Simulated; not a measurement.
MnO:

```
Mn O
1.0
     0.00000    2.22200    2.22200
     2.22200    0.00000    2.22200
     2.22200    2.22200    0.00000
Mn O
1 1
Cartesian
  0.0000 0.0000 0.0000
  2.2220 2.2220 2.2220
```

Base run:

```yaml
Program: an electronic-structure code
Functional: PBE
Potentials_or_basis: built-in PAW
Cutoff: "420 eV (not typed: the program's choice for these potentials)"
k_mesh: 10 × 10 × 10
Occupations: fermi-dirac, width 0.05 eV
Spin: no spin polarisation
```

Its results: band gap on the k mesh none (metal or under the smearing width); pressure -33.8 GPa.

The run is repeated on the same cell with these changes: spin from no spin polarisation to collinear spin, random start. What comes out?

Band gap on the k mesh none (metal or under the smearing width); pressure 0.4 GPa; net moment -4.79 μB per cell; site moments Mn -4.06; O -0.24 μB.

Caveats: semilocal functionals often make such compounds metallic where correlation or magnetic order opens a gap, which also shifts bond lengths; the pressure on the cell as given is tens of GPa (some runs); an odd number of electrons without spin polarisation forces a metal (some runs); a magnetic or distorted state may lie lower (some runs); a cell with one magnetic atom can't hold antiferromagnetic order, which such compounds often take (some runs).

Of two timed runs behind this (PBE single point; inputs of 2 atoms), the shorter needed 0.75 s of wall time and the longer 2.3 s, on 2 threads of Arm Neoverse V1. Launch command: `dft run input.yaml --threads 2 --pin off --max-ram 5632MiB --backend cpu --events-out ev --progress --plain --runs-dir out`. The hosts were shared, so the times are rough. The program was a development build.
